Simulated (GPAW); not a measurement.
**EuF2 in GPAW: convergence with plane-wave cutoff (eV)**

EuF2:

```
Eu F
1.0
     0.00000    2.89800    2.89800
     2.89800    0.00000    2.89800
     2.89800    2.89800    0.00000
Eu F
1 2
Direct
  0.00000 0.00000 0.00000
  0.75000 0.75000 0.75000
  0.25000 0.25000 0.25000
```

* Program: GPAW 26.7.0
* Task: convergence study
* Functional: PBE
* Potentials or basis: JTH PAW 2.0, PBE
* Cutoff: 300 eV
* Basis: pw
* k mesh: 6 × 6 × 6
* Occupations: fermi-dirac, width 0.05 eV
* Spin: collinear spin, ferromagnetic start
* Starting moments: [7.0, 0.0, 0.0] μB

These are the settings of the first run; the series varies plane-wave cutoff (eV), with any setting tied to it.

Hardware: 1 thread of Arm Neoverse V1, on a shared host.

**Question.** The values tried are 300, 350, 400, 500, 600, 700, 800, 1000, 1200, loosest first. From which on does the energy stay within 1 meV/atom of the tightest run that finished?

**Answer.** From 1000 on.

```tsv
plane-wave cutoff (eV)	energy less the tightest run, at zero smearing (meV/atom)	pressure (GPa)	SCF cycles	CPU time (s)	peak memory (GiB)
300	2942.31	-108.33	13	31	0.16
350	1081.30	-47.98	14	35	0.16
400	373.35	-18.19	15	35	0.17
500	52.39	1.54	14	60	0.19
600	35.39	3.62	15	66	0.2
700	28.25	3.12	15	91	0.23
800	14.63	3.02	15	95	0.24
1000	0.81	3.57	14	120	0.29
1200	0.00	3.68	13	170	0.35
```

Not settled before the last step: the pressure (to 0.1 GPa). The tightest run that finished is the yardstick and may itself not be fully converged.

Caveat, for the tightest run too: one-centre terms of the f shell are cut off; the program truncates these outside data sets; a cell with one magnetic atom can't hold antiferromagnetic order, which such compounds often take. The state reached can hang on the start; a lower one may exist.
